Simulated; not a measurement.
Predict the output of the script below (Python API).

`caf2_bands.py`:
```python
"""Bands of CaF2 along a path through the zone."""

import dft
import numpy as np

vectors = np.array([
    [3.74957, 0.0, 0.0],
    [0.0, 3.74957, 0.0],
    [0.0, 0.0, 3.02289],
])
structure = (
    dft.Lattice.of(vectors)
    .atom("Ca", [0.0, 0.0, 0.5])
    .atom("F", [0.0, 0.5, 0.0])
    .atom("F", [0.5, 0.0, 0.0])
)

# high-symmetry points in fractions of the reciprocal vectors
path = [
    ("G", (0.0, 0.0, 0.0)),
    ("X", (0.0, 0.5, 0.0)),
    ("M", (0.5, 0.5, 0.0)),
    ("G", (0.0, 0.0, 0.0)),
    ("Z", (0.0, 0.0, 0.5)),
    ("R", (0.0, 0.5, 0.5)),
]
model = (
    structure.calculation()
    .functional("pbe")
    .basis(18 * dft.Ha)
    .kpoints(4, 4, 5, center="gamma")
    .occupations("fixed")
    .band_structure([point for _, point in path], intervals=10)
)
session = model.session()
planned = session.plan(threads=1)
out = planned.execute()
report = out.report

for key in ("converged", "n_iterations", "n_electrons", "n_kpoints", "n_pw", "n_symmetry_ops", "free_energy_ev", "fermi_energy_ev"):
    print(f"{key:18s} {report[key]}")

bands = out.band_structure()
fermi = bands.fermi_energy_ev
for spin, channel in enumerate(bands.channels):
    print("channel", spin, "- levels within 4 eV of the Fermi level")
    for i, (label, _) in enumerate(path):
        levels = channel.eigenvalues_ev[i * 10] - fermi
        print(f"  {label:3s}", " ".join(f"{e:7.3f}" for e in levels if abs(e) < 4))
```

```console
$ python caf2_bands.py
converged          True
n_iterations       7
n_electrons        24.0
n_kpoints          18
n_pw               1035
n_symmetry_ops     16
free_energy_ev     -3439.096947060162
fermi_energy_ev    3.664596831243889
channel 0 - levels within 4 eV of the Fermi level
  G    -2.319  -2.319  -1.440  -1.061  -0.584  -0.584
  X    -2.539  -1.773  -1.598  -1.539  -1.380  -1.238
  M    -3.691  -2.984  -1.576  -1.576  -1.099  -0.072
  G    -2.319  -2.319  -1.440  -1.061  -0.584  -0.584
  Z    -3.195  -2.959  -2.959  -2.492  -0.533  -0.533
  R    -2.778  -2.525  -2.179  -1.785  -1.329  -1.075
```

Total energies depend on the potentials; only differences at equal settings carry meaning. A total without «per atom» is that of the cell as typed. Under fixed occupations the level called the Fermi level is the highest filled one on the SCF mesh; off the mesh a filled band can lie a little above it. An absolute Fermi energy rests on an arbitrary zero of the periodic potential and has no direct meaning. The structure comes from a database of computed cells and needn't be a stable or known phase. Gaps and levels are Kohn-Sham values on a finite set of k-points. Cost: about 2.2 core-seconds.

(Lines on the test bed's own set-up are left out of the output.)
